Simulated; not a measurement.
The system is ScGa3.

```
Ga Sc
1.0
     4.09500    0.00000    0.00000
     0.00000    4.09500    0.00000
     0.00000    0.00000    4.09500
Ga Sc
3 1
Direct
  0.50000 0.50000 0.00000
  0.50000 0.00000 0.50000
  0.00000 0.50000 0.50000
  0.00000 0.00000 0.00000
```

```yaml
Program: an electronic-structure code
Task: relaxation of cell and atoms
Functional: PBE
Dispersion: D4
Potentials_or_basis: built-in PAW
Cutoff: "420 eV (not typed: the program's choice for these potentials)"
k_mesh: 7 × 7 × 7
Occupations: fermi-dirac, width 0.05 eV
Spin: no spin polarisation
```

At the start: volume 17.17 Å³/atom.

How do energy, volume and symmetry change on relaxing?

It ends after 5 steps and the volume is 16.50 Å³/atom (-3.9 %); space group Pm-3m (No. 221, to 0.05 Å).

The path:
```tsv
step	energy change (eV)	largest force (eV/Å)	volume (Å³)
1	0.0000	0.0000	68.67
2	-0.0218	0.0000	64.94
3	-0.0256	0.0000	66.10
4	-0.0257	0.0000	65.99
5	-0.0248	0.0000	65.99
```

Final structure:
```cif
data_structure
_symmetry_space_group_name_H-M 'P 1'
_symmetry_Int_Tables_number 1
_cell_length_a 4.0410
_cell_length_b 4.0410
_cell_length_c 4.0410
_cell_angle_alpha 90.000
_cell_angle_beta 90.000
_cell_angle_gamma 90.000
_cell_volume 65.99
loop_
_atom_site_label
_atom_site_type_symbol
_atom_site_fract_x
_atom_site_fract_y
_atom_site_fract_z
_atom_site_occupancy
Ga1 Ga 0.50000 0.50000 0.00000 1
Ga2 Ga 0.50000 0.00000 0.50000 1
Ga3 Ga 0.00000 0.50000 0.50000 1
Sc1 Sc 0.00000 0.00000 0.00000 1
```

Caveat: the plane-wave basis is chosen anew once the cell has moved, so the energies of steps on either side of that aren't comparable.

Timing: the PBE+D4 cell relaxation behind this (4 atoms in its input) took 2.5 s on 2 threads of AMD EPYC 9R45 (Zen 5), with a peak memory of 0.45 GiB. Launch command: `dft run input.yaml --threads 2 --pin off --max-ram 5632MiB --backend cpu --events-out ev --progress --plain --runs-dir out`. The host was shared, and the program was a development build.
